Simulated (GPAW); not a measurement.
## ZnPt in GPAW: the effect of functional

The system is ZnPt.

```xyz
2
Lattice="2.8640 0.0000 0.0000 0.0000 2.8640 0.0000 0.0000 0.0000 3.5100" Properties=species:S:1:pos:R:3 pbc="T T T"
Pt    0.0000    0.0000    0.0000
Zn    1.4320    1.4320    1.7550
```

Alike in all runs:

- Program: GPAW 26.7.0
- Task: band structure
- Cutoff: 600 eV
- Basis: pw
- k mesh: 9 × 9 × 8
- Occupations: fermi-dirac, width 0.05 eV
- Spin: no spin polarisation

Problem. One run gave: pressure 6.9 GPa. Which functional did it use?
A. RPBE
B. revPBE
C. PBEsol
D. LDA
E. BLYP

Solution. A.

```csv
functional,potentials or basis,pressure (GPa)
LDA,the program's PAW data sets (release 1.2.1) made for this functional,-11.4
PBEsol,PAW data sets generated in the run's folder for this functional,-5.9
RPBE,the program's PAW data sets (release 1.2.1) made for this functional,6.9
revPBE,the program's PAW data sets (release 1.2.1) made for this functional,5.6
BLYP,PAW data sets generated in the run's folder for this functional,12.1
```

Runs at the PBE level aren't shown here.

Wall time of the runs with 2 atoms in the input: LDA band structure, 41 s; BLYP band structure, 46 s; revPBE band structure, 46 s; RPBE band structure, 47 s; PBEsol band structure, 48 s. They ran on one thread of Arm Neoverse V2. This isn't a like-for-like benchmark. The hosts were shared with other jobs, which can slow a run.
